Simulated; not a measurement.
A run of the program:

The input input.yaml:

```yaml
crystal:
  lattice:
    - [1.816178, -2.117624, 0.0]
    - [1.816178, 2.117624, 0.0]
    - [0.0, 0.0, 3.803934]
  atoms:
    - { symbol: Ti, position: [0.5, 0.5, 0.0] }
    - { symbol: Si, position: [0.0, 0.0, 0.5] }
hamiltonian:
  xc: pbe
  pseudopotentials: { kind: paw }
  dispersion: d4
kpoints:
  mp_grid: { grid: [10, 10, 7] }
scf:
  occupations: { method: fermi_dirac, width: 0.05 }
output:
  forces: true
  stress: true
  eigenvalues: true
relax:
  f_tol: 0.01
  max_steps: 40
  cell: { stress_tol: 0.05 }
```

Potentials or basis: built-in PAW.

Command:

```sh
$ dft run input.yaml --threads 2 --pin off --max-ram 5632MiB --backend cpu --events-out ev --progress --plain --runs-dir out
```

Hardware: 2 threads of Arm Neoverse V2, with other jobs on the host.

Q: Estimate the wall time of this run.

A: Wall time 8.6 s on 2 threads of Arm Neoverse V2, on a shared host, peak memory 0.34 GiB. Counts: scf iterations 36, plane waves 569, k points 124, bands 12, ion steps 6.
